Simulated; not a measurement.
Runs of the program on BaLiF3. Symmetry: Pm-3m, No. 221, cubic system. The conventional cell has a = 3.989 Å, b = 3.989 Å, c = 3.989 Å, α = 90.00°, β = 90.00°, γ = 90.00°. Around Ba (site symmetry m-3m) lie 12 F at 2.82 Å. F (site symmetry 4/mmm) is surrounded by 2 Li at 1.99 Å. Li (site symmetry m-3m) has 6 F at 1.99 Å as nearest neighbours. The cell comes from a database or a generator and needn't be the stable form of this composition.

| task | level | cell | cutoff (eV) | points for each segment of the path | gap on the mesh (eV) | pressure (GPa) | relaxed volume (Å³/atom) |
| --- | --- | --- | --- | --- | --- | --- | --- |
| relaxation of cell and atoms | PBEsol | relaxed | 420 | - | 6.62 | 0.0 | 12.41 |
| band structure | LDA | as given | 420 | 14 | 6.57 | (d) | - |
| relaxation of cell and atoms | LDA | relaxed | 420 | - | 6.67 | 0.0 | (a) |
| band structure | PBEsol | as given | 420 | 14 | 6.59 | (b) | - |
| relaxation of cell and atoms | r2SCAN | relaxed | 500 | - | 7.40 | 0.0 | 12.63 |
| band structure | r2SCAN | as given | 500 | 14 | 7.39 | (c) | - |

Alike in all rows: potentials or basis built-in PAW; no spin polarisation; k mesh 7 × 7 × 7; smearing fermi-dirac 0.05 eV.

Task: Estimate the missing entries.

Result: (a) 11.75; (b) -1.7; (c) -0.4; (d) -6.0.

Caveats: spin-orbit coupling is left out, which moves the levels of the heavy elements; the PAW data sets come from PBE, with cores solved anew for the run's functional, which leaves a small shift of forces and pressure; odd divisions of the mesh miss points on the zone boundary, where band edges often lie, so the gap on the mesh can be too wide (some runs); the plane-wave basis is chosen anew once the cell has moved, so the energies of steps on either side of that aren't comparable (some runs).

A k mesh can miss the band edges, and the runs leave out spin-orbit coupling on Ba.

Runs at the PBE level aren't shown here.

Wall times with 5 atoms in the input: PBEsol band structure, 8.6 s; LDA band structure, 11 s; r2SCAN band structure, 18 s; PBEsol cell relaxation, 23 s; r2SCAN cell relaxation, 24 s; LDA cell relaxation, 28 s. They ran on 2 threads of Intel Xeon at 2.5 GHz (Skylake/Cascade Lake). Launch command: `dft run input.yaml --threads 2 --pin off --max-ram 5632MiB --backend cpu --events-out ev --progress --plain --runs-dir out`. Each time covers all that its run computed. The hosts were shared with other jobs. The program was a development build.
